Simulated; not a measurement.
## Relaxation of HfOs

These are results of DFT PBE, scalar-relativistic, plane waves, PAW, not measurements. (420 eV cutoff, 14×14×14 k-mesh, Gaussian smearing of 0.10 eV, no spin polarisation)

What was changed: relaxed at 1 GPa.

Spin–orbit coupling is left out, which can shift energies with elements as heavy as these.

Input:

```yaml
crystal:
  lattice:
    - [3.2497951465, 0.0, 0.0]
    - [0.0, 3.2497951465, 0.0]
    - [0.0, 0.0, 3.2497951465]
  atoms:
    - { symbol: Hf, position: [0.0, 0.0, 0.0] }
    - { symbol: Os, position: [0.5, 0.5, 0.5] }
basis:
  ecutwfc: 420
kpoints:
  mp_grid: { grid: [14, 14, 14] }
hamiltonian:
  xc: pbe
scf:
  occupations: { method: gaussian, width: 0.1 }
output:
  forces: true
  stress: true
  eigenvalues: true
relax:
  adjacent_minimum: "off"
  f_tol: 0.008
  max_steps: 50
  cell: { stress_tol: 0.08, p_target: 1.0 }
```

F is the free energy. Steps run on the plane waves of an earlier cell, but the last one, and at times one on the way, on a freshly chosen basis, so a repeated geometry can differ a little in energy. The relaxation lowers the enthalpy F + PV at the target pressure, so F itself can rise.

At step 2 F + PV rises: a step can overshoot before the optimiser corrects it.

Steps:

| step | F − F(1) (eV) | largest force component (eV/Å) | V (Å³/atom) | P (GPa) |
| --- | --- | --- | --- | --- |
| 1 | 0.0000 | 0.000 | 17.161 | 2.25 |
| 2 | 0.0014 | 0.000 | 17.540 | -2.58 |
| 3 | -0.0018 | 0.000 | 17.257 | 0.97 |
| 4 | -0.0019 | 0.000 | 17.257 | 0.96 |

Relaxed structure:

```xyz
2
Lattice="3.2559 0.0000 0.0000 0.0000 3.2559 0.0000 0.0000 0.0000 3.2559" Properties=species:S:1:pos:R:3 pbc="T T T"
Hf    0.0000    0.0000    0.0000
Os    1.6279    1.6279    1.6279
```

Symmetry: Pm-3m, No. 221, cubic system. The conventional cell has a = 3.256 Å, b = 3.256 Å, c = 3.256 Å, α = 90.00°, β = 90.00°, γ = 90.00°. Hf (site symmetry m-3m) is surrounded by 8 Os at 2.82 Å. Around Os (site symmetry m-3m) lie 8 Hf at 2.82 Å.

The run converged. The run took of the order of 21 core-seconds.